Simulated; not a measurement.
# ScF3: the gap against volume

ScF3, Pm-3m, a = 3.973 Å. The structure is a COD entry; whether it is the stable form wasn't checked. The program: LDA, PAW, 420 eV, Γ-centred 6×6×6 mesh on 4 atoms, Gaussian smearing 0.02 eV; no spin polarisation. Symmetry fixes shape and atoms, so the cell is only scaled; x = ln(V/V0) with V0 = 15.678 Å³/atom. The gap is read at the mesh points alone.

```tsv
x	gap y (eV)
-0.0619	6.667
-0.0305	6.515
0.0000	6.363
0.0296	?
0.0583	6.068
```

Fit a straight line to the other rows, give the volume deformation potential of the gap and its pressure coefficient, and predict the missing gap. B0 = 106.6 GPa.

Means x = -0.008525, y = 6.4032; Σ(Δx)² = 0.007870, ΣΔxΔy = -0.03928; the slope is their ratio. y = 6.3607 − 4.9910 x. The slope is the deformation potential a = dE_g/d ln V = -4.99 eV, and dE_g/dP = −a/B0 = 46.8 meV/GPa. At x = 0.0296 the fit asked for gives 6.213 eV. The run gave 6.215 eV, so the fit is 0.002 eV too low, within the rms miss on the fitted rows (0.002 eV).

Semilocal functionals give gaps under the measured ones; changes of the gap mostly carry over better.

Wall times with 4 atoms in the input, where recorded: LDA single point (4 runs), 0.74 to 0.92 s each; LDA cell relaxation, 5.2 s. They ran on one thread of Intel Xeon 6975P-C (Granite Rapids). Each time covers all that its run computed. The hosts were shared, and the program was a development build.
